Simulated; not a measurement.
# AlPt (P2_13): band structure with PBE

Aim: the band structure of AlPt with PBE.

Program: an electronic-structure code. These are calculated values, not measurements. Logs are shortened: lines on timing, memory, paths and dates and some standing lists are left out, and cuts for length are marked.

## 1. The structure

The structure is cubic, space group P2_13 (No. 198). Conventional cell: a = 4.879 Å, b = 4.879 Å, c = 4.879 Å, α = 90.00°, β = 90.00°, γ = 90.00°. Pt (site symmetry 3) has 7 Al at 2.60 to 2.63 Å as nearest neighbours. Around Al (site symmetry 3) lie 7 Pt at 2.60 to 2.63 Å.

The cell is a database's computed one.

## 2. Band structure, PBE

input.yaml

```yaml
crystal:
  lattice:
    - [4.87893207, 0.0, 0.0]
    - [0.0, 4.87893207, 0.0]
    - [0.0, 0.0, 4.87893207]
  atoms:
    - { symbol: Pt, position: [0.84493694, 0.65506306, 0.34493694] }
    - { symbol: Pt, position: [0.65506306, 0.34493694, 0.84493694] }
    - { symbol: Pt, position: [0.34493694, 0.84493694, 0.65506306] }
    - { symbol: Pt, position: [0.15506306, 0.15506306, 0.15506306] }
    - { symbol: Al, position: [0.1559679, 0.3440321, 0.6559679] }
    - { symbol: Al, position: [0.3440321, 0.6559679, 0.1559679] }
    - { symbol: Al, position: [0.6559679, 0.1559679, 0.3440321] }
    - { symbol: Al, position: [0.8440321, 0.8440321, 0.8440321] }
hamiltonian:
  xc: pbe
  pseudopotentials: { kind: paw }
kpoints:
  mp_grid: { grid: [5, 5, 5] }
  band_path:
    path:
      - [[0.0, 0.0, 0.0], [0.0, 0.5, 0.0], [0.5, 0.5, 0.0], [0.0, 0.0, 0.0], [0.5, 0.5, 0.5], [0.0, 0.5, 0.0]]
      - [[0.5, 0.5, 0.0], [0.5, 0.5, 0.5]]
    npoints: 10
scf:
  occupations: { method: fermi_dirac, width: 0.05 }
  n_extra_bands: 20
output:
  forces: true
  stress: true
  eigenvalues: true
  fatbands: true
```

Potentials or basis: built-in PAW.

Command:

```
> dft run input.yaml --threads 4 --pin off --max-ram 11264MiB --backend cpu --events-out ev --progress --plain --runs-dir out
```

Output:

```text
Warning: RAYON_NUM_THREADS=4 ignored (pool sized by the plan → 4); use --threads N
scf.n_extra_bands = 20 over 42 filled bands (N_el = 84.0): the run solves 62 bands
Engine: dft, aarch64-unknown-linux-gnu
Pseudopotentials: kind: paw
Pseudopotential: Pt, paw, valence charge 18, recommended cutoff 420 eV (normal), Pt.paw
Pseudopotential: Al, paw, valence charge 3, recommended cutoff 420 eV (normal), Al.paw
Functional definition: PBE
  parameter kappa = 0.804
  parameter beta = 0.06672455060314922
  exchange = pbe_x(kappa = kappa, mu = beta*pi^2/3)
  correlation = pbe_c(beta = beta)
Crystal: 8 atoms, lattice volume = 116.138 Å³
Basis set: ecut = 420 eV, 2301 PW (Γ), exchange–correlation on 72×72×72 points (8 copies of the dense FFT grid, shifted against one another)
Bands: 62, of which v1, the nominal top of the filled ones, is band 42 counted from 1 (41 counted from 0)
Symmetry: 12 space group operations
Space group: P213 (ITA 198), of the structure as read, at distance tolerance 4.9e-5 Å
k-points: 11 of 125 (time reversal used)
Non-local potential: Pt, projectors of the file, l = 0: 3, l = 1: 2, l = 2: 2, l = 3: 1
Non-local potential: Al, projectors of the file, l = 0: 2, l = 1: 2, l = 2: 1
PAW form: soft (Blöchl's): semilocal exchange-correlation on the pseudo side does not see the compensation charge
PAW one-centre angular grid: Pt, 590 points (default); XC on 64 Gauss nodes
PAW one-centre angular grid: Al, 110 points (default); XC on 64 Gauss nodes
Initial density: superposition of atomic densities (neutral atoms: chi_scale 0, normalization atom), corrected by the library's trained network
Initial wavefunctions: pseudopotential atomic-orbital guess
Functional: x = pbe(κ = 0.804, μ = 0.2195149727645171), c = pbe(β = 0.06672455060314922)
SCF iter   1: F=—  HF=-52250.326307 eV  |F-HF|=—  |Δ(HF+E_count)|=         —  Δρ=4.59e-3  dr2=1.81e-2  ethr=1.77e-3  ⟨swp⟩=5.3  Hψ=2702  notcnv=0  defer=85
preconditioner: auto → Resta (q_TF=auto, 2.585 Å⁻¹)  ε∞=6.1  [insulator: Δε(μ)=0.189 eV  Ē_g=11.055 eV  σ=0.050 eV  W_gap=0.68  n_scr=32 (ndim 8)  ℏωp=24.8 eV  f_vac=0.000  D(μ)=1.34/eV (n_scr^D=6)  ε∞_Penn≈6.1]
SCF iter   2: F=—  HF=-52250.325984 eV  |F-HF|=—  |Δ(HF+E_count)|=   3.24e-4  Δρ=2.35e-3  dr2=3.49e-3  ethr=2.15e-5  ⟨swp⟩=1.5  Hψ=800  notcnv=0  defer=116
SCF iter   3: F=—  HF=-52250.326193 eV  |F-HF|=—  |Δ(HF+E_count)|=   2.09e-4  Δρ=4.54e-4  dr2=1.70e-4  ethr=4.16e-6  ⟨swp⟩=2.2  Hψ=843  notcnv=0  defer=116
SCF iter   4: F=—  HF=-52250.326187 eV  |F-HF|=—  |Δ(HF+E_count)|=   5.96e-6  Δρ=6.05e-5  dr2=1.72e-6  ethr=2.02e-7  ⟨swp⟩=2.1  Hψ=770  notcnv=0  defer=116
SCF iter   5: F=—  HF=-52250.326042 eV  |F-HF|=—  |Δ(HF+E_count)|=   1.45e-4  Δρ=7.60e-6  dr2=5.82e-8  ethr=1.19e-10  ⟨swp⟩=10.0  Hψ=3674  notcnv=0
SCF iter   6: F=-52250.326042 eV  HF=-52250.326042 eV  |F-HF|=5.31e-10  |Δ(HF+E_count)|=  2.69e-10  Δρ=1.11e-6  dr2=1.53e-9  ethr=6.93e-11  ⟨swp⟩=2.0  Hψ=1765  notcnv=0
SCF 1 converged in 6 iterations: F = -52250.326042 eV  dr2 = 1.53e-9
NSCF: frozen V_eff on 62 k-points
SCF converged after 6 iterations
Free energy (F): -52250.326042 eV
Harris-Foulkes:  -52250.326042 eV  (|F-HF|=5.31e-10)
Internal energy: -52250.314599 eV  (E = F + TS)
E sigma→0 (E₀):  -52250.320320 eV
Entropy (-TS):   -0.011443 eV (-1.430 meV/atom)
Fermi energy:    16.814334 eV
--- Per-component energies (eV) ---
  E_band       = -868.759114
  E_kinetic    = 2660.366344
  E_local      = -8675.504932  (includes V_loc(G=0)·N_el)
  E_nonlocal   = 833.657947
  E_hartree    = 3411.430479
  E_xc         = -1215.863782
  E_vxc        = -1340.309634  (∫ρ·V_xc dr)
  E_paw        = -39685.607472  (= ΣΔE_a)
  E_vpaw       = -1169.828352  (= ΣTr[D̂ρ^β])
  E_aug_tail   = 0.000752  (compensation charges beyond the density's cutoff)
  E_ewald      = -9578.793935
  E_smearing   = -0.011443  (= −TS)
  E_closure    = 0.000000  (closes the sum)
  Σ components = -52250.326042   (vs F -52250.326042, Δ=0.00e0)
--- Forces (eV/Å), atoms counted from 1 ---
  atom   1  Pt     0.00842167    -0.00842167     0.00842167
  atom   2  Pt    -0.00842167     0.00842167     0.00842167
  atom   3  Pt     0.00842167     0.00842167    -0.00842167
  atom   4  Pt    -0.00842167    -0.00842167    -0.00842167
  atom   5  Al    -0.01459737     0.01459737    -0.01459737
  atom   6  Al     0.01459737    -0.01459737    -0.01459737
  atom   7  Al    -0.01459737    -0.01459737     0.01459737
  atom   8  Al     0.01459737     0.01459737     0.01459737
  max |Σ_I F_I| component: 1.44e-16 eV/Å
--- Stress (GPa, compression-positive) ---
        4.523174      -0.000000       0.000000
       -0.000000       4.523174      -0.000000
        0.000000       0.000000       4.523174
  P = ⅓ Tr σ = 4.5232 GPa (45.232 kbar)
--- Band table (eV; the first three rows and the last of 11) ---
  k-point 0: bands = ["-81.8713", "-81.8651", "-81.8651", "-81.8651", "-36.1806", "-36.1806", "-36.1806", "-36.1296", "-36.1296", "-36.1296", "-36.1230", "-36.0801", "-36.0801", "-36.0559", "-36.0559", "-36.0559", "5.5842", "9.8718", "9.8718", "9.8718", "11.3512", "11.3512", "11.3512", "11.8212", "11.8212", "11.8212", "12.2220", "12.6936", "12.6936", "12.7163", "12.7163", "12.7163", "13.6830", "13.6830", "13.6830", "14.7139", "14.7139", "15.0402", "15.0402", "15.0402", "16.5611", "16.5611", "16.5611", "20.9642", "20.9642", "20.9642", "21.1380", "21.1380", "21.3334", "21.9032", "21.9032", "21.9032", "22.3970", "22.3970", "22.3970", "25.0398", "25.0398", "25.0398", "26.1256", "27.3626", "28.0613", "28.0613"]
  k-point 1: bands = ["-81.8709", "-81.8663", "-81.8649", "-81.8644", "-36.1874", "-36.1825", "-36.1691", "-36.1418", "-36.1352", "-36.1265", "-36.1115", "-36.0785", "-36.0752", "-36.0596", "-36.0590", "-36.0555", "5.8770", "9.2456", "9.9357", "10.0437", "11.0607", "11.2365", "11.5568", "11.6817", "11.7482", "12.1692", "12.2016", "12.3305", "12.4505", "12.7041", "12.8930", "13.2332", "13.5489", "13.7280", "14.0767", "14.4815", "14.5570", "14.5866", "15.0615", "15.4594", "16.2349", "16.3229", "17.9797", "19.5035", "19.8619", "20.1532", "20.1773", "21.0526", "21.4860", "21.8675", "22.1703", "23.1276", "23.3573", "23.5560", "23.8378", "24.3740", "24.7587", "25.8697", "26.2227", "27.4715", "28.1837", "28.6573"]
  k-point 2: bands = ["-81.8696", "-81.8680", "-81.8646", "-81.8643", "-36.1889", "-36.1864", "-36.1560", "-36.1456", "-36.1441", "-36.1356", "-36.0922", "-36.0783", "-36.0664", "-36.0659", "-36.0637", "-36.0588", "6.7209", "7.9787", "10.0329", "10.0942", "10.8719", "11.0422", "11.6744", "11.7760", "12.0147", "12.0250", "12.1294", "12.1707", "12.5357", "13.0410", "13.2242", "13.4284", "13.4665", "13.6603", "14.0405", "14.2779", "14.3743", "14.6871", "15.0275", "15.4532", "15.8673", "16.4328", "17.8165", "18.5034", "19.5466", "19.5526", "20.9226", "21.2154", "21.9273", "22.0677", "22.4623", "23.2572", "23.3548", "23.9634", "24.1024", "24.9073", "25.1096", "26.0902", "26.6240", "27.8807", "28.2361", "28.8668"]
  k-point 10: bands = ["-81.8676", "-81.8673", "-81.8659", "-81.8657", "-36.1813", "-36.1792", "-36.1709", "-36.1672", "-36.1265", "-36.1212", "-36.1071", "-36.1012", "-36.0622", "-36.0594", "-36.0545", "-36.0525", "8.6290", "9.3672", "9.4348", "9.5093", "10.4458", "10.5767", "11.1605", "11.3766", "11.8292", "11.9080", "11.9483", "12.1384", "12.4525", "12.6598", "12.7565", "12.8943", "13.7372", "13.8686", "13.9749", "14.0886", "14.1932", "14.2883", "14.2997", "14.5437", "15.5998", "15.8636", "16.5497", "16.9229", "21.9515", "22.4496", "22.6727", "22.9228", "23.1215", "23.6058", "23.8836", "24.1795", "24.2371", "24.6111", "25.2052", "25.8311", "26.4014", "26.6092", "26.7779", "26.9028", "27.2973", "27.6344"]
```

Wall time 12 s (4 threads of Arm Neoverse V2, shared host); peak memory 0.58 GiB.

Results:

- Free energy: -52250.3260 eV
- Pressure: 4.5 GPa
- Largest force: 0.025 eV/Å
- Band gap on the k mesh: none (metal or under the smearing width)

Forces on the atoms (eV/Å):
```
Pt   0.008 -0.008  0.008
Pt  -0.008  0.008  0.008
Pt   0.008  0.008 -0.008
Pt  -0.008 -0.008 -0.008
Al  -0.015  0.015 -0.015
Al   0.015 -0.015 -0.015
Al  -0.015 -0.015  0.015
Al   0.015  0.015  0.015
```

Levels at the corners of the path, in eV from the Fermi level:
```
point  band 40  band 41  band 42  band 43  band 44  band 45
    Γ    -1.77    -0.25    -0.25    -0.25     4.15     4.15
    X    -1.54    -0.71    -0.71     1.20     1.20     2.67
    M    -2.23     0.33     0.33     1.26     1.26     2.77
    Γ    -1.77    -0.25    -0.25    -0.25     4.15     4.15
    R    -2.52    -0.84    -0.84    -0.84    -0.84     6.48
    X    -1.54    -0.71    -0.71     1.20     1.20     2.67
    M    -2.23     0.33     0.33     1.26     1.26     2.77
    R    -2.52    -0.84    -0.84    -0.84    -0.84     6.48
```

Caveat: spin-orbit coupling is left out, which moves the levels of the heavy elements.
